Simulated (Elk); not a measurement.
Files that Elk wrote for SmZn, in atomic units. Theory: DFT, PBE, all-electron APW+lo, Dirac cores, scalar-relativistic bands (Elk 11.2.3 with local patches).

```
CELL_PARAMETERS angstrom
3.62381 0.00000 0.00000
0.00000 3.62381 0.00000
0.00000 0.00000 3.62381
ATOMIC_POSITIONS crystal
Sm 0.00000 0.00000 0.00000
Zn 0.50000 0.50000 0.50000
```

Structure from Materials Project entry mp-2165 (possibly hypothetical), not relaxed further.

Numerical set-up: a Γ-centred 8×8×8 k mesh, Fermi–Dirac smearing of 0.0816 eV, R·Kmax = 8 on the mean sphere radius, lmax = 10, spin-polarised from start moments Sm1 up, ending with a cell moment of 6.07 μB; no run of a second program bears this one out, and levels, gaps and moments can depend on Elk's basis and start.

Where the f shell is localised, expect the real compound to differ from this run without U.

EVALCORE.OUT

```
Species :    1 (Sm), atom :    1
 n =  1, l =  0, k =  1 :   -1713.385675    
 n =  2, l =  0, k =  1 :   -279.5266622    
 n =  2, l =  1, k =  1 :   -264.9105822    
 n =  2, l =  1, k =  2 :   -242.7555964    
 n =  3, l =  0, k =  1 :   -60.95087718    
 n =  3, l =  1, k =  1 :   -54.66592709    
 n =  3, l =  1, k =  2 :   -50.17979555    
 n =  3, l =  2, k =  2 :   -39.28905514    
 n =  3, l =  2, k =  3 :   -38.31489683    
 n =  4, l =  0, k =  1 :   -11.80113315    
 n =  4, l =  1, k =  1 :   -9.391069086    
 n =  4, l =  1, k =  2 :   -8.404704986    
 n =  4, l =  2, k =  2 :   -4.440111834    
 n =  4, l =  2, k =  3 :   -4.263595440    
Species :    2 (Zn), atom :    1
 n =  1, l =  0, k =  1 :   -349.6115943    
 n =  2, l =  0, k =  1 :   -42.19083456    
 n =  2, l =  1, k =  1 :   -37.11103528    
 n =  2, l =  1, k =  2 :   -36.23369326    
 n =  3, l =  0, k =  1 :   -4.379578427
```

LSJ.OUT

```
Expectation values are computed only over the muffin-tin
Species : 1 (Sm)
 atom : 1
  L :  -0.2999529312E-17 -0.1393413279E-16 -0.1400964543E-14
  S :    0.000000000       0.000000000       2.870094632    
  J :  -0.2999529312E-17 -0.1393413279E-16   2.870094632    
Species : 2 (Zn)
 atom : 1
  L :   0.7970692473E-18 -0.1740360141E-18  0.1039732943E-18
  S :    0.000000000       0.000000000      0.1549122001E-01
  J :   0.7970692473E-18 -0.1740360141E-18  0.1549122001E-01
```

LINENGY.OUT

```
Species : 1 (Sm), atom : 1
 APW functions :
  l = 0, energy derivative = 0 :   0.1500000000    
  l = 1, energy derivative = 0 :   0.1500000000    
  l = 2, energy derivative = 0 :   0.1500000000    
  l = 3, energy derivative = 0 :   0.1500000000    
  l = 4, energy derivative = 0 :   0.1500000000    
  l = 5, energy derivative = 0 :   0.1500000000    
  l = 6, energy derivative = 0 :   0.1500000000    
  l = 7, energy derivative = 0 :   0.1500000000    
  l = 8, energy derivative = 0 :   0.1500000000    
  l = 9, energy derivative = 0 :   0.1500000000    
  l = 10, energy derivative = 0 :   0.1500000000    
 local-orbital functions :
  l.o. = 1, l = 0, energy derivative = 0 :   0.1500000000    
  l.o. = 1, l = 0, energy derivative = 1 :   0.1500000000    
  l.o. = 2, l = 1, energy derivative = 0 :   0.1500000000    
  l.o. = 2, l = 1, energy derivative = 1 :   0.1500000000    
  l.o. = 3, l = 2, energy derivative = 0 :   0.1500000000    
  l.o. = 3, l = 2, energy derivative = 1 :   0.1500000000    
  l.o. = 4, l = 3, energy derivative = 0 :   0.1500000000    
  l.o. = 4, l = 3, energy derivative = 1 :   0.1500000000    
  l.o. = 5, l = 3, energy derivative = 0 :   0.1500000000    
  l.o. = 5, l = 3, energy derivative = 0 :   0.3180502218    
  l.o. = 6, l = 0, energy derivative = 0 :   0.1500000000    
  l.o. = 6, l = 0, energy derivative = 0 :   -1.159324692    
  l.o. = 7, l = 1, energy derivative = 0 :   0.1500000000    
  l.o. = 7, l = 1, energy derivative = 0 :  -0.4040666531    
  l.o. = 8, l = 3, energy derivative = 0 :   0.1500000000    
  l.o. = 8, l = 3, energy derivative = 1 :   0.1500000000    
  l.o. = 8, l = 3, energy derivative = 2 :   0.1500000000    
Species : 2 (Zn), atom : 1
 APW functions :
  l = 0, energy derivative = 0 :   0.1500000000    
  l = 1, energy derivative = 0 :   0.1500000000    
  l = 2, energy derivative = 0 :   0.1500000000    
  l = 3, energy derivative = 0 :   0.1500000000    
  l = 4, energy derivative = 0 :   0.1500000000    
  l = 5, energy derivative = 0 :   0.1500000000    
  l = 6, energy derivative = 0 :   0.1500000000    
  l = 7, energy derivative = 0 :   0.1500000000    
  l = 8, energy derivative = 0 :   0.1500000000    
  l = 9, energy derivative = 0 :   0.1500000000    
  l = 10, energy derivative = 0 :   0.1500000000    
 local-orbital functions :
  l.o. = 1, l = 0, energy derivative = 0 :   0.1500000000    
  l.o. = 1, l = 0, energy derivative = 1 :   0.1500000000    
  l.o. = 2, l = 1, energy derivative = 0 :   0.1500000000    
  l.o. = 2, l = 1, energy derivative = 1 :   0.1500000000    
  l.o. = 3, l = 2, energy derivative = 0 :   0.1500000000    
  l.o. = 3, l = 2, energy derivative = 1 :   0.1500000000    
  l.o. = 4, l = 1, energy derivative = 0 :   0.1500000000    
  l.o. = 4, l = 1, energy derivative = 0 :   -2.694660212    
  l.o. = 5, l = 2, energy derivative = 0 :   0.1500000000    
  l.o. = 5, l = 2, energy derivative = 0 :   0.4083924010E-02
  l.o. = 6, l = 2, energy derivative = 0 :   0.1500000000    
  l.o. = 6, l = 2, energy derivative = 1 :   0.1500000000    
  l.o. = 6, l = 2, energy derivative = 2 :   0.1500000000
```

(1) The reference level, the Fermi level, lies at 0.25268 Ha. How far below it, in eV, is the 2p3/2 level of the first atom?

## Answers

(1) 6612.6 eV.

Run time: the Elk run behind this (2 atoms in its input) took 3.7 min of wall time on one thread (processor not recorded).
